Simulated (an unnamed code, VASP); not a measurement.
Given: the input of a run of the unnamed code on TaC.

The input input.yaml:

```yaml
crystal:
  lattice:
    - [0.0, 2.223, 2.223]
    - [2.223, 0.0, 2.223]
    - [2.223, 2.223, 0.0]
  atoms:
    - { symbol: Ta, position: [0.010384, -0.011135, -0.016686] }
    - { symbol: C, position: [0.494763, 0.495465, 0.506553] }
hamiltonian:
  xc: pbe
  pseudopotentials: { kind: paw }
kpoints:
  mp_grid: { grid: [10, 10, 10] }
scf:
  occupations: { method: fermi_dirac, width: 0.05 }
output:
  forces: true
  stress: true
  eigenvalues: true
```

Potentials or basis: unnamed-code PAW.

Command:

```console
$ dft run input.yaml --threads 1 --pin off --max-ram 3584MiB --backend cpu --events-out ev --progress --plain --runs-dir out
```

Set up the same calculation for VASP 6.6.1. Potentials there: VASP PAW PBE potentials, release 64 (Ta_pv, C).

As run (the cutoff follows the program's own potentials):

File INCAR:

```
PREC = Accurate
ENCUT = 520
EDIFF = 1E-7
ISMEAR = -1
SIGMA = 0.05
LREAL = F
LASPH = T
NELM = 60
ALGO = Normal
ISIF = 2
LWAVE = F
LCHARG = F
GGA = PE
NBANDS = 14
```

The input KPOINTS:

```
Automatic mesh
0
Gamma
  10 10 10
```

The input POSCAR:

```
TaC
1.0
    0.0000000000      2.2230000000      2.2230000000
    2.2230000000      0.0000000000      2.2230000000
    2.2230000000      2.2230000000      0.0000000000
Ta C
1 1
Direct
    0.0103840000     -0.0111350000     -0.0166860000
    0.4947630000      0.4954650000      0.5065530000
```

Potentials or basis: VASP PAW PBE potentials, release 64 (Ta_pv, C).

The run is started by

```sh
$ cat potpaw_PBE.64/Ta_pv/POTCAR potpaw_PBE.64/C/POTCAR > POTCAR
$ mpirun -np 1 vasp_std > vasp.out
```

Both were run:

|  | VASP | unnamed code | unnamed code less VASP |
| --- | --- | --- | --- |
| gap on the k mesh at the Fermi level (eV) | none | none | - |
| pressure (GPa) | 8.1 | 7.4 | -0.74 |
| largest component of the traceless stress (GPa) | 1.53 | 1.52 | -0.005 |
| rms of the force components (eV/Å) | 0.552 | 0.551 | -0.0009 |

Atom by atom the forces differ by 0.001 eV/Å (rms over components). A gap of «none» marks a metal or a gap that the smearing closes. The two sets of potentials don't hold the same shells in valence.

Caveats: the pressure holds a Pulay correction of +0.3 GPa for the finite cutoff (unnamed code). Spin-orbit coupling is left out, which matters for the levels of Ta.

Run times:

- unnamed code: 9.2 s of wall time on 1 thread of an Intel Xeon at 2.3 GHz, started by `dft run input.yaml --threads 1 --pin off --max-ram 3584MiB --backend cpu --events-out ev --progress --plain --runs-dir out`.

Each time is that of a single run on a shared host, so it is rough. A run may also have computed things that aren't shown. The unnamed code was a development build. These times show the scale of the cost.
